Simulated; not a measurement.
Level of theory: DFT PBE, scalar-relativistic, plane waves, PAW. Settings: cutoff 420 eV, Γ-centred meshes spaced at most about 0.3 Å⁻¹ (2π included), Gaussian smearing. No spin polarisation.

Temperature and zero-point effects are left out.

Compare these two cells of BaMgF4, each relaxed at this level.

1.

Space group I4_1/amd:1 (No. 141). a = 8.013 Å, b = 8.013 Å, c = 7.278 Å, α = 90.00°, β = 90.00°, γ = 90.00°
```tsv
atom	site	symmetry	x	y	z
Ba	4a	-4m2	0.0000	0.0000	0.0000
Mg	4b	-4m2	0.0000	0.0000	0.5000
F	16h	.m.	0.0000	0.1760	0.3264
```

2.

Space group Cmmm (No. 65). a = 7.571 Å, b = 7.751 Å, c = 3.552 Å, α = 90.00°, β = 90.00°, γ = 90.00°
```
atom  site  symmetry       x       y       z
  Ba    2a       mmm  0.0000  0.0000  0.0000
  Mg    2c       mmm  0.5000  0.0000  0.5000
   F    4h       2mm  0.2426  0.0000  0.5000
   F    4i       m2m  0.5000  0.8344  0.0000
```

Problem. Which form is favoured at zero pressure, and by what margin per atom?

Solution. Cell 1 is lower, by 93 meV/atom. Cell 1 has the zircon type, space group I4_1/amd (No. 141), 19.5 Å³/atom and a gap of 6.41 eV on its mesh; cell 2 has Ba and Mg ordered on rutile sites, space group Cmmm (No. 65), 17.4 Å³/atom and a gap of 5.78 eV. Counting F atoms around Ba and Mg (those within 1.25 times the shortest such distance or 1.15 times the sum of covalent radii; a plus sign parts nearer from farther groups), cell 1 has Ba 8, Mg 4 and cell 2 has Ba 6, Mg 2+4. The lower one is the more open, so pressure narrows the difference. In cell 1, Ba has 8 F at 2.66–2.76 Å and 2 Mg at 3.64 Å; Mg has 4 F at 1.89 Å and 2 Ba at 3.64 Å; around F lie 1 Mg at 1.89 Å and 2 Ba at 2.66–2.76 Å. In cell 2, around Ba lie 6 F at 2.55–2.59 Å; Mg has 2 F at 1.95 Å and 4 F at 2.19 Å; around F on a site of symmetry 2mm lie 1 Mg at 1.95 Å and 2 Ba at 2.55 Å; 1 more site not described. Both come from invented guesses. The lowest form computed isn't among them: it has space group Cmc2_1 (No. 36), 15.2 Å³/atom, is reached from a measured cell (COD) and lies 65 meV/atom below the best shown.

Kohn–Sham gaps at this level usually fall short of measured ones. Cells relaxed within their symmetry can be saddle points. Some candidate types were left out of the draw beforehand, so a known form may be missing.
